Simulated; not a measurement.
The system is EuAl2Ge2.

```
CELL_PARAMETERS angstrom
4.21400 0.00000 0.00000
-2.10700 3.64943 0.00000
0.00000 0.00000 7.32000
ATOMIC_POSITIONS crystal
Eu 0.00000 0.00000 0.00000
Ge 0.66667 0.33333 0.73160
Ge 0.33333 0.66667 0.26840
Al 0.66667 0.33333 0.36170
Al 0.33333 0.66667 0.63830
```

Base run:

| Quantity | Value |
| --- | --- |
| Program | unnamed code |
| Functional | BLYP |
| Potentials or basis | built-in PAW |
| Cutoff | 420 eV (not typed: the program's choice for these potentials) |
| k mesh | 7 × 7 × 4 |
| Occupations | fermi-dirac, width 0.05 eV |
| Spin | collinear spin, ferromagnetic start |
| Starting moments | [7.0, 0.0, 0.0, 0.0, 0.0] μB |

Its results: band gap on the k mesh none (metal or under the smearing width); pressure 3.1 GPa; net moment 6.90 μB per cell; site moments Eu +6.75; Ge -0.02; Al -0.00 μB; largest force 0.305 eV/Å.

Question: The run is repeated on the same cell with these changes: functional from BLYP to r2SCAN; cutoff from 420 eV (not typed: the program's choice for these potentials) to 500 eV (not typed: the program's choice for these potentials). What comes out?

Answer: Band gap on the k mesh none (metal or under the smearing width); pressure -0.9 GPa; net moment 6.95 μB per cell; site moments Eu +6.80; Ge -0.03; Al -0.01 μB; largest force 0.413 eV/Å.

Caveats: spin-orbit coupling is left out, which moves the levels of the heavy elements; without U or exact exchange the f levels are misplaced, which can close gaps and shift moments and volumes; the PAW data sets come from PBE, with cores solved anew for the run's functional, which leaves a small shift of forces and pressure; the magnetic or orbital state may not be the lowest (some runs).

Wall-clock times with 5 atoms in the input: BLYP band structure, 8.5 s; r2SCAN band structure, 20 s. They ran on 2 threads of AMD EPYC 9R45 (Zen 5). Launch command: `dft run input.yaml --threads 2 --pin off --max-ram 5632MiB --backend cpu --events-out ev --progress --plain --runs-dir out`. This isn't a like-for-like benchmark. The hosts were shared, so the times are rough. The program was a development build.
